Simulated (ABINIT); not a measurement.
The system is LaN.

```
La N
1.0
     4.45848    0.00000    0.00000
     0.00000    4.45848    0.00000
     0.00000    0.00000    3.75611
La N
2 2
Direct
  0.00000 0.50000 0.73851
  0.50000 0.00000 0.26149
  0.00000 0.00000 0.00000
  0.50000 0.50000 0.00000
```

The cell comes from a database or a generator and needn't be the stable form of this composition.

* Program: ABINIT 10.8.3 (patched build)
* Task: relaxation of cell and atoms
* Functional: LDA
* Potentials or basis: JTH PAW LDA v2.0
* Cutoff: 707 eV
* k mesh: 5 × 5 × 6
* Occupations: fermi-dirac, width 0.05 eV
* Spin: no spin polarisation

At the start: pressure -5.9 GPa; volume 18.67 Å³/atom.

Q: Where does the relaxation end?

A: Over 10 steps the energy falls by 29.1 meV/atom and the volume is 16.95 Å³/atom (-9.2 %); space group P4/nmm (No. 129, to 0.05 Å).

Step by step:
```csv
step,energy change (eV),largest force (eV/Å),pressure (GPa),volume (Å³)
1,0.0000,0.1893,-5.87,74.66
2,-0.0412,0.0470,-3.83,73.33
3,-0.0706,0.4457,-0.02,70.99
4,-0.0747,0.4249,0.03,70.79
5,-0.1114,0.0624,0.46,67.71
6,-0.1129,0.0654,-0.06,68.08
7,-0.1146,0.0551,-0.33,68.20
8,-0.1160,0.0228,-0.30,68.04
9,-0.1162,0.0045,-0.09,67.86
10,-0.1162,0.0001,-0.01,67.80
```

Final structure:
```yaml
crystal:
  lattice:
    - [4.36676, 0.00000, 0.00000]
    - [0.00000, 4.36676, 0.00000]
    - [0.00000, 0.00000, 3.55566]
  atoms:
    - { symbol: La, position: [0.00000, 0.50000, 0.71579] }
    - { symbol: La, position: [0.50000, 0.00000, 0.28421] }
    - { symbol: N, position: [0.00000, 0.00000, 0.00000] }
    - { symbol: N, position: [0.50000, 0.50000, 0.00000] }
```

The LDA cell relaxation behind this (4 atoms in its input) took 13 min of wall time on one thread of Arm Neoverse V1. Launch command: `abinit run.abi > log 2>&1`. The host was shared, so the time is rough.
